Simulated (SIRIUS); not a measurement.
BP: equation of state with PBEsol

BP:

```
P B
1.0
     3.18832    0.00000    0.00000
    -1.59416    2.76116    0.00000
     0.00000    0.00000    5.29007
P B
2 2
Direct
  0.33333 0.66667 0.37459
  0.66667 0.33333 0.87459
  0.33333 0.66667 0.00041
  0.66667 0.33333 0.50041
```

Measurements of this composition are mostly on another form, of space group No. 216.

```
Program             : SIRIUS 7.12.0
Task                : equation of state
Functional          : PBEsol
Potentials or basis : all-electron FP-LAPW
Cutoff              : 242 eV
Basis               : apw+lo standard
k mesh              : 10 × 10 × 5
Occupations         : fermi-dirac, width 0.05 eV
Spin                : no spin polarisation
```

| Quantity | Value |
| --- | --- |
| Equilibrium volume | 11.54 Å³/atom |
| Bulk modulus at fixed shape and positions | 170 GPa |
| Pressure derivative of the bulk modulus | 3.8 |

Energy against volume, from the lowest point:
```tsv
volume (Å³/atom)	energy (meV/atom)
10.944	17.27
11.177	5.90
11.410	0.32
11.643	0.00
11.876	4.48
12.108	13.30
12.341	26.04
```

All runs of the series together: 7.7 min on 1 thread of Intel(R) Xeon(R) 6975P-C (Granite Rapids) (shared host).

Caveat: the cell was scaled at fixed shape and fractional positions, which overstates the stiffness of a crystal with free parameters, most of all of layers and chains.
